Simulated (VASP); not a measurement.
# Self-consistent run: which mistake do these runs share?

Each of these inputs has the same fault, where another one for the same material works.

| Material | Functional | What happens |
|---|---|---|
| ZnS, F-43m (no. 216) | HSE06 | stops |
| SnO₂, R-3m (no. 166) | PBE0 | stops |
| BeTe, F-43m (no. 216) | HSE06 | stops |
| BeS, F-43m (no. 216) | HSE06 | stops |
| KBr, Fm-3m (no. 225) | HSE06 | stops |
| AgCl, Fm-3m (no. 225) | HSE06 | stops |
| C, Fd-3m (no. 227) | PBE0 | stops |
| GaSb, F-43m (no. 216) | PBE0 | stops |

VASP's message: «internal error in FOCK_FCC: number of k-points incorrect 1 27 2 2 2».

## Answer

Reduction that doesn't divide the mesh. NKRED thins the mesh of the exact exchange, so it has to divide the number of k points along each axis.

The input for ZnS that works:

INCAR.step1:
```
  PREC = Accurate
  ENCUT = 450
  EDIFF = 1E-5
  ISMEAR = 0
  SIGMA = 0.02
  LREAL = F
  LASPH = T
  ALGO = Normal
  NELM = 100
  ISIF = 2
  LWAVE = T
  LCHARG = F
  GGA = PE
```

INCAR.step2, as INCAR.step1 but for:
```
- EDIFF = 1E-5
- LWAVE = T
+ EDIFF = 1E-7
+ LWAVE = F
+ PRECFOCK = Fast
+ ISTART = 1
+ LHFCALC = T
+ HFSCREEN = 0.2
```

KPOINTS:
```
k-points
0
Gamma
  4 4 4
```

POSCAR:
```
ZnS
1.0
    0.0000000000      2.7020000000      2.7020000000
    2.7020000000      0.0000000000      2.7020000000
    2.7020000000      2.7020000000      0.0000000000
Zn S
1 1
Direct
    0.7500000000      0.7500000000      0.7500000000
    0.0000000000      0.0000000000      0.0000000000
```

Commands (each step's output is kept before the next begins):
```
cat potpaw_PBE.64/Zn/POTCAR potpaw_PBE.64/S/POTCAR > POTCAR
cp INCAR.step1 INCAR
mpirun -np 1 vasp_std > vasp.out
cp INCAR.step2 INCAR
mpirun -np 1 vasp_std > vasp.out
```

k mesh: 4 × 4 × 4 becomes 3 × 3 × 3.

Changes against the working input:
```
(all steps)
+ NKRED = 2
(KPOINTS)
-  4 4 4
+  3 3 3
```
